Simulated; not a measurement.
The system is CrSBr.

```xyz
6
Lattice="3.5405 0.0000 0.0000 0.0000 4.7555 0.0000 0.0000 0.0000 8.3940" Properties=species:S:1:pos:R:3 pbc="T T T"
Br    1.7702    2.3777    2.8040
Br    0.0000    0.0000    5.5901
Cr    0.0000    2.3777    1.0178
Cr    1.7702    0.0000    7.3762
S     0.0000    0.0000    0.5918
S     1.7702    2.3777    7.8023
```

The cell is a database's computed one.

- Program: an electronic-structure code
- Task: relaxation of cell and atoms
- Functional: BLYP
- Dispersion: D4
- Potentials or basis: built-in PAW
- Cutoff: 420 eV (not typed: the program's choice for these potentials)
- k mesh: 8 × 6 × 3
- Occupations: fermi-dirac, width 0.05 eV
- Spin: collinear spin, ferromagnetic start
- Starting moments: [0.0, 0.0, 3.0, 3.0, 0.0, 0.0] μB

At the start: volume 23.55 Å³/atom.

Q: How do energy, volume and symmetry change on relaxing?

A: It ends after 7 steps and the volume is 21.61 Å³/atom (-8.2 %); space group Pmmn (No. 59, to 0.05 Å); moment 6.00 μB per cell.

The path:
```csv
step,energy change (eV),largest force (eV/Å),volume (Å³)
1,0.0000,0.2423,141.33
2,-0.0483,0.2121,132.71
3,-0.0733,0.0908,131.56
4,-0.0804,0.0342,129.44
5,-0.0809,0.0100,129.64
6,-0.0809,0.0017,129.68
7,-0.0791,0.0017,129.68
```

Final structure:
```
CELL_PARAMETERS angstrom
3.53709 0.00000 0.00000
0.00000 4.72753 0.00000
0.00000 0.00000 7.75508
ATOMIC_POSITIONS crystal
Br 0.50000 0.50000 0.36110
Br 0.00000 0.00000 0.63890
Cr 0.00000 0.50000 0.13051
Cr 0.50000 0.00000 0.86949
S 0.00000 0.00000 0.07824
S 0.50000 0.50000 0.92176
```

Caveat: the plane-wave basis is chosen anew once the cell has moved, so the energies of steps on either side of that aren't comparable; only a ferromagnetic start was run, and an antiferromagnetic order may lie lower in energy; the PAW data sets come from PBE, with cores solved anew for the run's functional, which leaves a small shift of forces and pressure.

The BLYP+D4 cell relaxation behind this (6 atoms in its input) took 66 s of wall time on 2 threads of Intel Xeon Platinum 8488C (Sapphire Rapids), with a peak memory of 0.71 GiB. Launch command: `dft run input.yaml --threads 2 --pin off --max-ram 5632MiB --backend cpu --events-out ev --progress --plain --runs-dir out`. The host was shared, and the program was a development build.
